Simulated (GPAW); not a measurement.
# TeRh (P6_3/mmc) in GPAW: convergence with plane-wave cutoff (eV)

Aim: find how far plane-wave cutoff (eV) must go before the results for TeRh settle, at LDA. This setting moves, with any that are tied to it; all else stays.

All numbers are computed with GPAW 26.7.0; they aren't measurements. Logs are shortened: lines on timing, memory, paths and dates and some standing lists are left out, and cuts for length are marked. The log counts tension as positive stress, the text compression.

## (1) The crystal as given

The structure is hexagonal, space group P6_3/mmc (No. 194). The conventional cell has a = 3.990 Å, b = 3.990 Å, c = 5.660 Å, α = 90.00°, β = 90.00°, γ = 120.00°. Around Te (site symmetry -6m2) lie 6 Rh at 2.70 Å. Around Rh (site symmetry -3m) lie 6 Te at 2.70 Å and 2 Rh at 2.83 Å.

## (2) With plane-wave cutoff (eV) 200

run.py reads:

```python
from ase.dft.bandgap import bandgap
from ase.io import read, write
from ase.units import GPa
from gpaw import GPAW, PW

atoms = read('TeRh.xyz')

calc = GPAW(mode=PW(200),
            xc='LDA',
            kpts={'size': (5, 5, 3), 'gamma': True},
            occupations={'name': 'fermi-dirac', 'width': 0.05},
            nbands=38,
            convergence={'density': 1e-05, 'energy': 1e-05},
            maxiter=100,
            txt='gpaw.txt')
atoms.calc = calc
energy = atoms.get_potential_energy()
forces = atoms.get_forces()
stress = atoms.get_stress()
calc.write('gs.gpw')
write('result.traj', atoms)
print(f'Energy: {energy:.6f} eV')
print('Forces (eV/A):')
print(forces.round(4))
print('Stress (GPa):', (stress / GPa).round(3))
print('Fermi level:', round(calc.get_fermi_level(), 4), 'eV')
print(f'Gap: {bandgap(calc)[0]:.4f} eV, direct: {bandgap(calc, direct=True)[0]:.4f} eV')
```

TeRh.xyz reads:

```xyz
4
Lattice="3.9900000000 0.0000000000 0.0000000000 -1.9950000000 3.4554413611 0.0000000000 0.0000000000 0.0000000000 5.6600000000" Properties=species:S:1:pos:R:3 pbc="T T T"
Te     1.9950000002      1.1518137869      4.2450000000
Te    -0.0000000002      2.3036275742      1.4150000000
Rh     0.0000000000      0.0000000000      2.8300000000
Rh     0.0000000000      0.0000000000      0.0000000000
```

Potentials or basis: the program's PAW data sets (release 1.2.1) made for this functional, pw.

Launch:

```console
> OMP_NUM_THREADS=1 python run.py
```

It took 8.4 s on 1 thread of Arm Neoverse V1, shared host; peak memory 0.13 GiB.

What came out:

```
Free energy            : -25.1468 eV
Pressure               : -5.5 GPa
Band gap on the k mesh : none (metal or under the smearing width)
```

## (3) With plane-wave cutoff (eV) 250

Edit run.py of step 2 so:

```diff
@@ -7,3 +7,3 @@
 
-calc = GPAW(mode=PW(200),
+calc = GPAW(mode=PW(250),
             xc='LDA',
```

TeRh.xyz is that of step 2.

Potentials or basis: the program's PAW data sets (release 1.2.1) made for this functional, pw.

Launch:

```console
> OMP_NUM_THREADS=1 python run.py
```

Run time: 11 s. Hardware: 1 thread of Arm Neoverse V1, shared host; peak memory 0.13 GiB.

Results:

```
Free energy            : -25.4787 eV
Pressure               : -5.8 GPa
Band gap on the k mesh : none (metal or under the smearing width)
```

## (4) With plane-wave cutoff (eV) 300

Edit run.py of step 3 so:

```diff
@@ -7,3 +7,3 @@
 
-calc = GPAW(mode=PW(250),
+calc = GPAW(mode=PW(300),
             xc='LDA',
```

TeRh.xyz is that of step 3.

Launch:

```console
> OMP_NUM_THREADS=1 python run.py
```

It took 12 s on 1 thread of Arm Neoverse V1, shared host; peak memory 0.14 GiB.

What came out:

```
Free energy            : -25.9307 eV
Pressure               : -7.0 GPa
Band gap on the k mesh : none (metal or under the smearing width)
```

## (5) With plane-wave cutoff (eV) 350

Edit run.py of step 4 so:

```diff
@@ -7,3 +7,3 @@
 
-calc = GPAW(mode=PW(300),
+calc = GPAW(mode=PW(350),
             xc='LDA',
```

TeRh.xyz is that of step 4.

Launch:

```console
> OMP_NUM_THREADS=1 python run.py
```

Wall time 17 s (1 thread of Arm Neoverse V1, shared host); peak memory 0.14 GiB.

Results:

| Item | Value |
| --- | --- |
| Free energy | -26.3071 eV |
| Pressure | -6.0 GPa |
| Band gap on the k mesh | none (metal or under the smearing width) |

## (6) With plane-wave cutoff (eV) 400

Edit run.py of step 5 so:

```diff
@@ -7,3 +7,3 @@
 
-calc = GPAW(mode=PW(350),
+calc = GPAW(mode=PW(400),
             xc='LDA',
```

TeRh.xyz is that of step 5.

Potentials or basis: the program's PAW data sets (release 1.2.1) made for this functional, pw.

Launch:

```console
> OMP_NUM_THREADS=1 python run.py
```

It took 19 s on 1 thread of Arm Neoverse V1, shared host; peak memory 0.15 GiB.

Results:

| Item | Value |
| --- | --- |
| Free energy | -26.5004 eV |
| Pressure | -4.5 GPa |
| Band gap on the k mesh | none (metal or under the smearing width) |

## (7) With plane-wave cutoff (eV) 500

Edit run.py of step 6 so:

```diff
@@ -7,3 +7,3 @@
 
-calc = GPAW(mode=PW(400),
+calc = GPAW(mode=PW(500),
             xc='LDA',
```

TeRh.xyz is that of step 6.

Launch:

```console
> OMP_NUM_THREADS=1 python run.py
```

It took 28 s on 1 thread of Arm Neoverse V1, shared host; peak memory 0.16 GiB.

The run converged. Its results:

```
Free energy            : -26.5980 eV
Pressure               : -3.4 GPa
Band gap on the k mesh : none (metal or under the smearing width)
```

## (8) With plane-wave cutoff (eV) 600

Edit run.py of step 7 so:

```diff
@@ -7,3 +7,3 @@
 
-calc = GPAW(mode=PW(500),
+calc = GPAW(mode=PW(600),
             xc='LDA',
```

TeRh.xyz is that of step 7.

Launch:

```console
> OMP_NUM_THREADS=1 python run.py
```

It took 33 s on 1 thread of Arm Neoverse V1, shared host; peak memory 0.18 GiB.

The run converged. Its results:

- Free energy: -26.6076 eV
- Pressure: -3.3 GPa
- Band gap on the k mesh: none (metal or under the smearing width)

## (9) With plane-wave cutoff (eV) 800

Edit run.py of step 8 so:

```diff
@@ -7,3 +7,3 @@
 
-calc = GPAW(mode=PW(600),
+calc = GPAW(mode=PW(800),
             xc='LDA',
```

TeRh.xyz is that of step 8.

Potentials or basis: the program's PAW data sets (release 1.2.1) made for this functional, pw.

Launch:

```console
> OMP_NUM_THREADS=1 python run.py
```

Wall time 52 s (1 thread of Arm Neoverse V1, shared host); peak memory 0.22 GiB.

It converged, with:

```
Free energy            : -26.6107 eV
Pressure               : -3.2 GPa
Band gap on the k mesh : none (metal or under the smearing width)
```

## (10) With plane-wave cutoff (eV) 1000

Edit run.py of step 9 so:

```diff
@@ -7,3 +7,3 @@
 
-calc = GPAW(mode=PW(800),
+calc = GPAW(mode=PW(1000),
             xc='LDA',
```

TeRh.xyz is that of step 9.

Potentials or basis: the program's PAW data sets (release 1.2.1) made for this functional, pw.

Launch:

```console
> OMP_NUM_THREADS=1 python run.py
```

gpaw.txt:

```text
__  _  _
 | _ |_)|_||  |
 |__||  | ||/\| - 26.7.0

Input parameters:
  mode=PW(ecut=1000.0),
  convergence={'density': 1e-05, 'energy': 1e-05},
  kpts=MonkhorstPack(size=(5, 5, 3), gamma=True),
  maxiter=100,
  nbands=38,
  occupations=Occupations(name='fermi-dirac', width=0.05),
  xc=XC(name='LDA')

Diagonalizing LCAO Hamiltonian
Converting LCAO to pw mode

             Te

       RhTe

       Rh

Atoms  # Å, Bohr magnetons
|   | symbol |         x |        y |        z |    initial magnetic moments |
|---|--------|-----------|----------|----------|-----------------------------|
| 0 |     Te |  1.995000 | 1.151814 | 4.245000 | ( 0.0000,  0.0000,  0.0000) |
| 1 |     Te | -0.000000 | 2.303628 | 1.415000 | ( 0.0000,  0.0000,  0.0000) |
| 2 |     Rh |  0.000000 | 0.000000 | 2.830000 | ( 0.0000,  0.0000,  0.0000) |
| 3 |     Rh |  0.000000 | 0.000000 | 0.000000 | ( 0.0000,  0.0000,  0.0000) |

Unit cell  # Å
| periodic |         x |        y |        z |  lengths |     angles |
|----------|-----------|----------|----------|----------|------------|
|      yes |  3.990000 | 0.000000 | 0.000000 | 3.990000 |  90.000000 |
|      yes | -1.995000 | 3.455441 | 0.000000 | 3.990000 |  90.000000 |
|      yes |  0.000000 | 0.000000 | 5.660000 | 5.660000 | 120.000000 |

Number of symmetries: 12
Symmetry operations  # r_c * U_cc + t_c -> r_c
|    | kind |            matrix            |
|----|------|------------------------------|
|  0 |  σ   |  1, 1, 0,  0,-1, 0,  0, 0, 1 |
|  1 |  S6  |  1, 1, 0, -1, 0, 0,  0, 0,-1 |
|  2 |  E   |  1, 0, 0,  0, 1, 0,  0, 0, 1 |
|  3 |  C2  |  1, 0, 0, -1,-1, 0,  0, 0,-1 |
|  4 |  C2  |  0, 1, 0,  1, 0, 0,  0, 0,-1 |
|  5 |  C3  |  0, 1, 0, -1,-1, 0,  0, 0, 1 |
|  6 |  S6  |  0,-1, 0,  1, 1, 0,  0, 0,-1 |
|  7 |  σ   |  0,-1, 0, -1, 0, 0,  0, 0, 1 |
|  8 |  σ   | -1, 0, 0,  1, 1, 0,  0, 0, 1 |
|  9 |  i   | -1, 0, 0,  0,-1, 0,  0, 0,-1 |
| 10 |  C3  | -1,-1, 0,  1, 0, 0,  0, 0, 1 |
| 11 |  C2  | -1,-1, 0,  0, 1, 0,  0, 0,-1 |

BZ-sampling:
  Number of BZ points: 75
  Number of IBZ points: 12

  Monkhorst-Pack size: [5, 5, 3]
  Monkhorst-Pack shift: [0, 0, 0]

K-points  # in reciprocal-cell coordinates
|     |                                coordinates |     weight |
|-----|--------------------------------------------|------------|
|   0 | (  0.00000000,   0.00000000,   0.00000000) | 0.01333333 |
|   1 | (  0.00000000,   0.00000000,   0.33333333) | 0.02666667 |
|   2 | (  0.20000000,   0.00000000,  -0.33333333) | 0.08000000 |
|   3 | (  0.20000000,   0.00000000,   0.00000000) | 0.08000000 |
|   4 | (  0.20000000,   0.00000000,   0.33333333) | 0.08000000 |
|   5 | (  0.40000000,  -0.20000000,   0.00000000) | 0.08000000 |
|   6 | (  0.40000000,  -0.20000000,   0.33333333) | 0.16000000 |
|   7 | (  0.40000000,   0.00000000,  -0.33333333) | 0.08000000 |
|   8 | (  0.40000000,   0.00000000,   0.00000000) | 0.08000000 |
|   9 | (  0.40000000,   0.00000000,   0.33333333) | 0.08000000 |
| ... |                                            |            |
|  11 | (  0.40000000,   0.40000000,   0.33333333) | 0.16000000 |

Plane wave coefficients: 5639
Cutoff: 1000.0 eV

Spin-components: 1 (collinear spins)
Bands:           38
Projectors:      22
Spin-degeneracy: 2
Datatype:        complex128

Parallelization:
  kpt:    1
  domain: 1
  band:   1

Density:
  Valence electrons: 42.0
  Components: 1
  Grid points: [30 30 42]
  Charge: 0.0  # |e|

Potential:
  Grid points: [30 30 42]

species:
  Te:
    name:    Tellurium
    Z:       52.0
    valence: 6
    core:    46
    charge:  0.0  # [|e|]
    compensation charges:
      type: gauss
      rc: 0.36  # [Å]
      lmax: 2
    cutoffs:
      filter: 2.09  # [Å]
      core: 3.17  # [Å]
    projectors
    | kind |    occ | energy [eV] | rcut [Å] |
    |------|--------|-------------|----------|
    |   5s |  2.000 |     -15.337 |    1.180 |
    |   5p |  4.000 |      -6.113 |    1.196 |
    |    s |        |      11.875 |    1.180 |
    |    p |        |      21.098 |    1.196 |
    |    d |        |       0.000 |    1.238 |

    Using partial waves for Te as LCAO basis

  Rh:
    name:    Rhodium
    Z:       45.0
    valence: 15
    core:    30
    charge:  0.0  # [|e|]
    compensation charges:
      type: gauss
      rc: 0.38  # [Å]
      lmax: 2
    cutoffs:
      filter: 2.48  # [Å]
      core: 2.35  # [Å]
    projectors
    | kind |    occ | energy [eV] | rcut [Å] |
    |------|--------|-------------|----------|
    |   5s |  1.000 |      -4.582 |    1.270 |
    |   4p |  6.000 |     -50.540 |    1.381 |
    |   5p |  0.000 |      -0.969 |    1.381 |
    |   4d |  8.000 |      -6.147 |    1.244 |
    |    s |        |      22.630 |    1.270 |
    |    d |        |      21.064 |    1.244 |

    Using partial waves for Rh as LCAO basis

Reference energy: -629293.252754  # eV

eigensolver:
  PPCG
  Converge bands: occupied
  niter=2

density mixing:
  MSR1-Mixer
  Pratt-step length: 0.05
  Maximum mixing coefficient: 0.75
  Old densities: 10
  SVD Regularization: 0.005
  Good broyden scale: 1.0
  Trust region scale: 1.0
  Backstep threshold: 4.0
  History deletion threshold: 6.0
  Fourier metric: weight=20.0, sigma=0.015

occupation numbers:
  Fermi-Dirac:
    width: 0.0500  # eV

poisson solver:
  ecut: 8000.0  # eV

xc functional:
  name: None

convergence criteria:
- Maximum integral of absolute [dens]ity change: 1e-05 electrons / valence electron
- Maximum [total energy] change in last 3 cyles: 1e-05 eV / valence electron
- Maximum integral of absolute [eigenst]ate change: 4e-08 eV^2 / valence electron
maximum number of iterations: 100

SCF iterations
|iter     | |      energy | eigst |  dens |
|---------|-|-------------|-------|-------|
|iter:   1| |  -26.745003 | +0.64 |       |
|iter:   2| |  -27.036259 | -1.20 | -1.29 |
|iter:   3| |-131320.616410 | +5.06 | -1.27 |
|iter:   4| |  -21.637871 | +2.57 | +1.21 |
|iter:   5| |  -26.485552 | +0.14 | -0.98 |
|iter:   6| |  -26.599090 | -1.55 | -1.85 |
|iter:   7| |  -26.605258 | -3.11 | -2.26 |
|iter:   8| |  -26.594363 | -3.92 | -2.23 |
|iter:   9| |  -26.593974 | -4.85 | -2.79 |
|iter:  10| |  -26.593964c| -5.57 | -3.17 |
|iter:  11| |  -26.593966c| -6.49 | -3.76 |
|iter:  12| |  -26.593963c| -7.64c| -4.35 |
|iter:  13| |  -26.593963c| -7.89c| -4.83 |
|iter:  14| |  -26.593963c| -8.51c| -5.27c|

Converged in 14 steps
Energy contributions relative to reference atoms: (reference = -629293.252754)

Energy contributions:
  Kinetic:          17.181802
  Coulomb:         -15.996861
  Zero:             -0.455798
  External:          0.000000
  Xc:              -27.306159
  Entropy:          -0.033892
  Spinorbit:         0.000000
  ----------------------------
  Free energy:     -26.610909
  Extrapolated:    -26.593963

dipole moment: (-11.942727, -20.685410, -16.941389)  # |e|*Ang

Fermi level: 9.894
Eigenvalues  # (at kpt = [0.000, 0.000, 0.000])
| band index |      eig [eV] | occ [0-2] |
|------------|---------------|-----------|
|          0 |       -36.329 |     2.000 |
|        ... |               |           |
|         12 |         6.817 |     2.000 |
|         13 |         6.817 |     2.000 |
|         14 |         7.348 |     2.000 |
|         15 |         7.348 |     2.000 |
|         16 |         8.702 |     2.000 |
|         17 |         8.702 |     2.000 |
[... 8 lines left out ...]
|         26 |        15.539 |     0.000 |
|         27 |        15.539 |     0.000 |
|        ... |               |           |
|         37 |        21.831 |     0.000 |

No gap
No difference between direct/indirect transitions

Forces  # eV/Ang
|        x |        y |        z |
|----------|----------|----------|
|  0.00000 |  0.00000 |  0.00006 |  # Te   0
| -0.00000 | -0.00000 | -0.00006 |  # Te   1
|  0.00000 |  0.00000 |  0.00000 |  # Rh   2
| -0.00000 | -0.00000 |  0.00000 |  # Rh   3

Stress tensor  # eV/Ang^3
|        x |        y |        z |
|----------|----------|----------|
| 0.017388 | 0.000000 | 0.000000 |
| 0.000000 | 0.017388 | 0.000000 |
| 0.000000 | 0.000000 | 0.025558 |

# Writing to gs.gpw (mode='')
```

stdout:

```text
Energy: -26.593963 eV
Forces (eV/A):
[[ 0.      0.      0.0001]
 [-0.     -0.     -0.0001]
 [ 0.      0.      0.    ]
 [-0.     -0.      0.    ]]
Stress (GPa): [2.786 2.786 4.095 0.    0.    0.   ]
Fermi level: 9.894 eV
Gap: 0.0000 eV, direct: 0.0000 eV
```

Run time: 69 s. Hardware: 1 thread of Arm Neoverse V1, shared host; peak memory 0.25 GiB.

Results:

```yaml
Free_energy: -26.6109 eV
Pressure: -3.2 GPa
Band_gap_on_the_k_mesh: none (metal or under the smearing width)
```

## (11) Summary

```
plane-wave cutoff (eV)  energy less the tightest run, at zero smearing (meV/atom)  pressure (GPa)  SCF cycles  CPU time (s)  peak memory (GiB)
                   200                                                     365.95           -5.51          14           8.4               0.13
                   250                                                     282.99           -5.78          14            11               0.13
                   300                                                     170.04           -7.03          14            12               0.14
                   350                                                      75.95           -5.95          14            17               0.14
                   400                                                      27.63           -4.53          14            19               0.15
                   500                                                       3.23           -3.37          14            28               0.16
                   600                                                       0.83           -3.25          14            33               0.18
                   800                                                       0.06           -3.22          14            52               0.22
                  1000                                                       0.00           -3.22          14            69               0.25
```

Against the tightest run, the energy stays within 1 meV/atom from 600 on; the pressure stays within 0.1 GPa from 600 on. The tightest run that finished is the yardstick and may itself not be fully converged.

Caveats: all runs use coarse meshes.
